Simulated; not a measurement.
Zn2SeS (R3m) from a database of computed structures, relaxed with r2SCAN, was run in a PAW code under altered settings. All numbers are computed, without spin polarisation but where a row says otherwise.

```xyz
4
Lattice="1.9539 1.1281 6.3873 -1.9539 1.1281 6.3873 0.0000 -2.2562 6.3873" Properties=species:S:1:pos:R:3 pbc="T T T"
Zn    0.0000    0.0000    0.0723
Zn    0.0000    0.0000    9.5118
Se    0.0000    0.0000   11.9654
S     0.0000    0.0000    2.4027
```

The base run's other keys:
```yaml
kpoints:
  mp_grid: { grid: [4, 4, 4] }
hamiltonian:
  xc: hse06
scf:
  occupations: { method: fixed }
  n_extra_bands: 5
```

It takes 16 iterations with 1701 plane waves at 420 eV and 13 k points, and leaves a mean stress of +1.52 GPa. The gap over this mesh is 2.631 eV. It ran on 4 threads of Intel(R) Xeon(R) Processor @ 2.50GHz (Skylake/Cascade Lake), with other jobs on the host.

Outcomes, with energy and stress as changes against the base:
```
                                  setting    outcome  ΔF (meV/atom)  Δ mean stress (GPa)  gap on the mesh (eV)  iterations  wall time
PBE hybrid, exx coeff 0.05, omega 0.5 1/Å  converged              –                 +0.8                 1.607          13       54 s
    PBE hybrid, exx coeff 0.2, unscreened  converged              –                  0.0                 2.921          16       55 s
 PBE hybrid, exx coeff 1.0, omega 0.5 1/Å  converged              –                 +0.2                 4.123          26       80 s
 PBE hybrid, exx coeff 1.5, omega 0.3 1/Å    refused              –                    –                     –           –     0.06 s
                       basis.ecutwfc: 600  converged           -2.8                  0.0                 2.632          16      100 s
```
A dash marks a value that wasn't obtained or can't be compared. Stress is positive in compression. The base took 55 s.

- PBE hybrid, exx coeff 0.05, omega 0.5 1/Å. That is 5 % exact exchange, screened with ω = 0.5 1/Å, against HSE06's 25 % screened at 0.208 1/Å. The mean stress moves by +0.8 GPa and the gap on the mesh by -1.024 eV (to 1.607). Totals of different functionals aren't comparable.
- PBE hybrid, exx coeff 0.2, unscreened. That is 20 % exact exchange, at all ranges, against HSE06's 25 % screened at 0.208 1/Å. The mean stress moves by 0.0 GPa and the gap on the mesh by +0.290 eV (to 2.921). Totals of different functionals aren't comparable.
- PBE hybrid, exx coeff 1.0, omega 0.5 1/Å. That is 100 % exact exchange, screened with ω = 0.5 1/Å, against HSE06's 25 % screened at 0.208 1/Å. The mean stress moves by +0.2 GPa and the gap on the mesh by +1.492 eV (to 4.123). Totals of different functionals aren't comparable.
- PBE hybrid, exx coeff 1.5, omega 0.3 1/Å. The input is refused before any iteration. Error: invalid value for `hamiltonian.xc.exx.coeff`: must be finite and in (0, 1]; got 1.5
- basis.ecutwfc: 600. 2815 plane waves in place of 1701. The free energy moves by -2.8 meV an atom, the mean stress by 0.0 GPa and the gap on the mesh by +0.001 eV (to 2.632). The base cutoff was converged to that degree.

The runs are scalar-relativistic, without spin-orbit coupling.

The stress of a hybrid is loosely converged in these runs.
